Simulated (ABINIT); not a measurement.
Crystal: MgSi.

```xyz
4
Lattice="-2.9084 0.0000 0.0000 0.0000 0.0000 -4.1034 0.0000 -5.8168 0.0000" Properties=species:S:1:pos:R:3 pbc="T T T"
Mg   -2.8488   -2.9859   -0.0377
Mg   -0.0596   -5.7392   -4.0658
Si   -1.4285   -1.4850   -2.0151
Si   -1.4799   -4.3318   -2.0884
```

The cell comes from a database or a generator and needn't be the stable form of this composition.

Base run:

* Program: ABINIT 10.8.3 (patched build)
* Functional: LDA
* Potentials or basis: PseudoDojo NC SR LDA v0.4.1 standard
* Cutoff: 1143 eV
* k mesh: 7 × 5 × 4
* Occupations: fermi-dirac, width 0.05 eV
* Spin: no spin polarisation

Its results: band gap on the k mesh none (metal or under the smearing width); pressure -3.1 GPa; largest force 0.675 eV/Å.

Task: The run is repeated on the same cell with these changes: functional from LDA to PBEsol; potentials or basis from PseudoDojo NC SR LDA v0.4.1 standard to PseudoDojo NC SR PBEsol v0.4.1 standard. What comes out?

Result: Band gap on the k mesh none (metal or under the smearing width); pressure -1.4 GPa; largest force 0.723 eV/Å.

Not every run made on this cell is shown here.

Wall time of the runs with 4 atoms in the input: LDA single point, 3 min on one thread of AMD EPYC 7R43 (Zen 3); PBEsol single point, 3.6 min on one thread of Arm Neoverse V2. Launch command: `abinit run.abi > log 2>&1`. This isn't a like-for-like benchmark. The hosts were shared, so the times are rough.
